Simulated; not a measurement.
Rb2O (started from an entry of an open crystallographic database), relaxed with r2SCAN, was run under altered settings. All numbers are computed, without spin polarisation but where a row says otherwise.

```yaml
crystal:
  lattice:
    - [0.00000, 3.37472, 3.37472]
    - [3.37472, 0.00000, 3.37472]
    - [3.37472, 3.37472, 0.00000]
  atoms:
    - { symbol: Rb, position: [0.25000, 0.25000, 0.25000] }
    - { symbol: Rb, position: [0.75000, 0.75000, 0.75000] }
    - { symbol: O, position: [0.00000, 0.00000, 0.00000] }
```

The base run's other keys:
```yaml
kpoints:
  mp_grid: { grid: [4, 4, 4] }
hamiltonian:
  xc: hse06
scf:
  occupations: { method: fixed }
  n_extra_bands: 4
```

It takes 14 iterations with 1459 plane waves at 420 eV and 8 k points, and leaves a mean stress of +0.29 GPa. The gap over this mesh is 2.681 eV.

Outcomes, with energy and stress as changes against the base:
```tsv
setting	outcome	ΔF (meV/atom)	Δ mean stress (GPa)	gap on the mesh (eV)	iterations
PBE hybrid, exx coeff -0.2, omega 0.1 1/Å	refused	–	–	–	–
PBE hybrid, exx coeff 0.5, unscreened	converged	–	-1.2	5.464	19
PBE hybrid, exx coeff 0.2, unscreened	converged	–	+0.2	3.005	13
scf.occupations: gaussian 1.5	converged	-16.7	+0.4	2.665	21
kpoints.mp_grid.grid: [2, 4, 6]	converged, warned	+3.4	+0.1	2.677	14
```
A dash marks a value that wasn't obtained or can't be compared. Stress is positive in compression. Its mean hides that meshes of lower symmetry stress the axes unequally.

- PBE hybrid, exx coeff -0.2, omega 0.1 1/Å. The program doesn't start. Error: invalid value for `hamiltonian.xc.exx.coeff`: must be finite and in (0, 1]; got -0.2
- PBE hybrid, exx coeff 0.5, unscreened. That is 50 % exact exchange, at all ranges, against HSE06's 25 % screened at 0.208 1/Å. The mean stress moves by -1.2 GPa and the gap on the mesh by +2.783 eV (to 5.464). Totals of different functionals aren't comparable.
- PBE hybrid, exx coeff 0.2, unscreened. That is 20 % exact exchange, at all ranges, against HSE06's 25 % screened at 0.208 1/Å. The mean stress moves by +0.2 GPa and the gap on the mesh by +0.323 eV (to 3.005). Totals of different functionals aren't comparable.
- scf.occupations: gaussian 1.5. The free energy moves by -16.7 meV an atom, the mean stress by +0.4 GPa and the gap on the mesh by -0.016 eV (to 2.665). The term −TS is -103 meV an atom. A width of 1.5 eV moves electrons across a gap of 2.68 eV: this is no longer the ground state.
- kpoints.mp_grid.grid: [2, 4, 6]. The free energy moves by +3.4 meV an atom, the mean stress by +0.1 GPa and the gap on the mesh by -0.004 eV (to 2.677). The mesh breaks the crystal's symmetry, so the stress, and any force that symmetry no longer fixes, lose it too. The mesh is too coarse. Warned: symmetry narrowed by mesh.

The program warns that its thresholds are loose for a hybrid's stress.

The meshes of the hybrids are coarse, so their gaps aren't converged to the digits shown.

Timing: 5 of the runs behind this (inputs of 3 atoms) took 9.9 to 22 s of wall time each (median 11 s), on 4 threads (processor not recorded). Among them: HSE06 single point, 11 s. Launch command: `dft run input.yaml --threads 4 --pin off --max-ram 3686MiB --backend cpu --events-out ev --progress --plain --runs-dir out`. The program was a development build.
